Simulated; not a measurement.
## TaNi3 under changes of volume

One of the cells (12.259 Å³/atom); the others are scaled copies at fixed shape and fractional positions:

```xyz
4
Lattice="-1.8135 1.8135 3.7275 1.8135 -1.8135 3.7275 1.8135 1.8135 -3.7275" Properties=species:S:1:pos:R:3 pbc="T T T"
Ta    0.0000    0.0000    0.0000
Ni    0.0000    0.0000    3.7275
Ni    1.8135    0.0000    1.8638
Ni    0.0000    1.8135    1.8638
```

```yaml
Program: an electronic-structure code
Functional: PBEsol
Potentials_or_basis: built-in PAW
Cutoff: "420 eV (not typed: the program's choice for these potentials)"
k_mesh: 10 × 10 × 10
Occupations: fermi-dirac, width 0.05 eV
Spin: collinear spin, ferromagnetic start
Starting_moments: "[0.0, 1.0, 1.0, 1.0] μB"
```

| volume (Å³/atom) | energy over the lowest point (meV/atom) | pressure (GPa) |
| --- | --- | --- |
| 11.523 | 9.02 | 8.6 |
| 11.769 | 0.38 | 2.9 |
| 12.014 | 0.00 | -2.2 |
| 12.259 | ? | ? |
| 12.504 | 20.57 | -10.8 |
| 12.749 | 40.00 | -14.5 |
| 12.994 | 64.67 | -17.7 |

**Question.** What does the run at 12.259 Å³/atom give?

**Answer.** Energy over the lowest point 6.99 meV/atom; pressure -6.8 GPa.

Worked out: A Birch-Murnaghan fit of order 3 (a polynomial in V^(-2/3)) to the other rows has its minimum at 11.90 Å³/atom with B0 = V·E''(V) = 246 GPa and B' = 4.5 at fixed shape and positions, which overstates the stiffness. It gives 7.00 meV/atom at 12.259 Å³/atom, against the run's 6.99, and -dE/dV = -6.8 GPa, against -6.8.

Energies are extrapolated to zero smearing.

Caveats: the PAW data sets come from PBE, with cores solved anew for the run's functional, which leaves a small shift of forces and pressure; the starting moments weren't kept.

Cost: 7 timed runs behind this (PBEsol single point; inputs of 4 atoms) needed 20 to 26 s of wall time each (median 21 s), on one thread of Intel Xeon at 2.3 GHz. Launch command: `dft run input.yaml --threads 1 --pin off --max-ram 3584MiB --backend cpu --events-out ev --progress --plain --runs-dir out`. The hosts were shared, so the times are rough. The program was a development build.
